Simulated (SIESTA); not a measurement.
ZrO2, 12 atoms in the cell. It takes space group Pca2_1 (No. 29, orthorhombic). Conventional cell: a = 5.260 Å, b = 5.068 Å, c = 5.077 Å, α = 90.00°, β = 90.00°, γ = 90.00°. Zr (site symmetry 1) has 7 O at 2.05 to 2.26 Å as nearest neighbours. Around O (site symmetry 1) lie 4 Zr at 2.11 to 2.26 Å. O (site symmetry 1) is surrounded by 3 Zr at 2.05 to 2.15 Å. Measurements of this composition are mostly on another form, of space group No. 14.

* Program: SIESTA 5.4.2
* Task: band structure
* Functional: PBE
* Potentials or basis: PseudoDojo 0.4 standard (PBE files)
* Basis: TZP (energy shift 0.003 Ry; two zetas on semicore shells)
* Grid cutoff: 800 Ry
* Energy shift: 0.003 Ry
* k mesh: 4 × 4 × 4
* Occupations: fermi-dirac, width 0.05 eV
* Spin: no spin polarisation

Potentials or basis: PseudoDojo 0.4 standard (PBE files), TZP (energy shift 0.003 Ry; two zetas on semicore shells).

Command:

```console
$ siesta < ZrO2.fdf > ZrO2.out 2>&1
```

Hardware: 1 thread of Intel(R) Xeon(R) Platinum 8488C (Sapphire Rapids) (shared host).

**Question.** How long does it take, and how much memory?

**Answer.** Run time: 5.8 min on 1 thread of Intel(R) Xeon(R) Platinum 8488C (Sapphire Rapids), on a shared host, peak memory 1 GiB. Counts: scf iterations 11, k points 44, bands 252.
